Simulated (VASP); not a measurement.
As2O3 (Arsenolite):

```xyz
20
Lattice="0.0000 5.5367 5.5367 5.5367 0.0000 5.5367 5.5367 5.5367 0.0000" Properties=species:S:1:pos:R:3 pbc="T T T"
As    4.3985    4.3985    4.3985
As    9.4433    7.1668    7.1668
As    6.6750    6.6750    4.3985
As    7.1668    9.4433    7.1668
As    4.3985    6.6750    6.6750
As    9.4433    9.4433    9.4433
As    6.6750    4.3985    6.6750
As    7.1668    7.1668    9.4433
O     6.3938    8.3051    8.3051
O     5.5367    3.6254    5.5367
O    10.2163    8.3051    8.3051
O     5.5367    7.4480    5.5367
O     8.3051    6.3938    8.3051
O     5.5367    5.5367    3.6254
O     8.3051   10.2163    8.3051
O     5.5367    5.5367    7.4480
O     7.4480    5.5367    5.5367
O     8.3051    8.3051    6.3938
O     3.6254    5.5367    5.5367
O     8.3051    8.3051   10.2163
```

* Program: VASP 6.6.1
* Task: relaxation of cell and atoms
* Functional: LDA
* Potentials or basis: VASP PAW LDA potentials, release 64 (As, O)
* Cutoff: 600 eV
* k mesh: 4 × 4 × 4
* Occupations: gaussian, width 0.03 eV
* Spin: no spin polarisation

At the start: pressure 2.0 GPa; volume 16.97 Å³/atom.

Problem. Where does the relaxation end?

Solution. Over 25 steps the energy falls by 25.4 meV/atom and the volume is 14.59 Å³/atom (-14.0 %); space group Fd-3m (No. 227, to 0.05 Å).

Step by step:
```
step  energy change (eV)  largest force (eV/Å)  pressure (GPa)  volume (Å³)
   1              0.0000                0.6741            1.98       339.46
   2              0.1411                1.2263           -5.61       349.88
   3             -0.0901                0.2868           -1.13       343.35
   4             -0.1526                0.1340           -1.10       339.98
   5             -0.1792                0.4876           -1.02       334.91
   6             -0.2166                0.4727           -1.03       331.42
   7             -0.3161                0.4414           -0.96       321.11
   8             -0.4387                0.4429           -0.29       301.14
   9             -0.4472                0.4651            0.26       292.38
  10             -0.4781                0.4684           -1.75       290.94
  11             -0.4947                0.1595           -0.99       291.48
  12             -0.4961                0.1117            1.15       287.52
  13             -0.5056                0.0220            0.09       289.42
  14             -0.5056                0.0194            0.12       289.38
  15             -0.5060                0.0288            0.05       289.65
  16             -0.5060                0.0464            0.00       289.82
  17             -0.5063                0.0368            0.04       289.95
  18             -0.5067                0.0160            0.16       290.35
  19             -0.5067                0.0220            0.21       290.55
  20             -0.5069                0.0197            0.17       290.79
  21             -0.5072                0.0127            0.07       291.53
  22             -0.5070                0.0237           -0.16       293.01
  23             -0.5073                0.0120           -0.04       292.06
  24             -0.5073                0.0103           -0.01       291.90
  25             -0.5073                0.0098            0.00       291.87
```

Final structure:
```
As O
1.0
     0.00000    5.26486    5.26486
     5.26486    0.00000    5.26486
     5.26486    5.26486    0.00000
As O
8 12
Direct
  0.39006 0.39006 0.39006
  0.42019 0.85994 0.85994
  0.39006 0.39006 0.82981
  0.85994 0.42019 0.85994
  0.82981 0.39006 0.39006
  0.85994 0.85994 0.85994
  0.39006 0.82981 0.39006
  0.85994 0.85994 0.42019
  0.93400 0.56600 0.56600
  0.31600 0.68400 0.31600
  0.56600 0.93400 0.93400
  0.68400 0.31600 0.68400
  0.56600 0.93400 0.56600
  0.31600 0.31600 0.68400
  0.93400 0.56600 0.93400
  0.68400 0.68400 0.31600
  0.31600 0.68400 0.68400
  0.56600 0.56600 0.93400
  0.68400 0.31600 0.31600
  0.93400 0.93400 0.56600
```

Caveat: the volume moved by -14 % from the deposited cell, more than functionals usually miss.

The LDA cell relaxation behind this (20 atoms in its input) needed 13 min (wall time) on 4 MPI ranks of Intel Xeon Platinum 8559C (Emerald Rapids). The command was `mpirun -np 4 vasp_std > vasp.out`. The host was shared with other jobs.
